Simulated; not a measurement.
A plane-wave DFT run (scalar-relativistic PAW potentials unless the input names others): input and command.

```yaml
crystal:
  lattice:
    - [1.4733448138, -5.5873570808, 0.0]
    - [1.4733448138, 5.5873570808, 0.0]
    - [0.0, 0.0, 2.9617398109]
  atoms:
    - { symbol: Al, position: [0.0, 0.0, 0.0] }
    - { symbol: Cr, position: [0.6489436229, 0.3510563771, 0.5] }
    - { symbol: Cr, position: [0.3510563771, 0.6489436229, 0.5] }
    - { symbol: B, position: [0.7937963956, 0.2062036044, 0.0] }
    - { symbol: B, position: [0.2062036044, 0.7937963956, 0.0] }
basis:
  ecutwfc: 420
kpoints:
  mp_grid: { grid: [12, 12, 12] }
hamiltonian:
  xc: pbe
  hubbard: { sites: [{ species: B, l: f, u_eff: 4.0 }] }
scf:
  occupations: { method: gaussian, width: 0.1 }
  max_iter: 60
output:
  forces: true
  eigenvalues: true
  stress: true
```

```bash
dft run input.yaml --threads 1 --pin off --max-ram 2560MiB --backend cpu --events-out ev --progress --plain --runs-dir out
```

Q: Will this input run?

A: The program refuses it, because of a U on a shell that isn't there (hamiltonian.hubbard: not typed → {"sites": [{"species": "B", "l": "f", "u_eff": 4.0}]}). Without that key it is accepted.

Abridged log:
```
Error: inconsistent input (hamiltonian.hubbard.sites[].l, hamiltonian.hubbard.sites[].shell): the file of B doesn't list 4f, and it can't be added: PBE doesn't bind the shell 4f of the free atom, whose level lies at +1.10 eV. Type an atom or ion with it (hamiltonian.pseudopotentials.projection_atoms), take another file or name another shell
```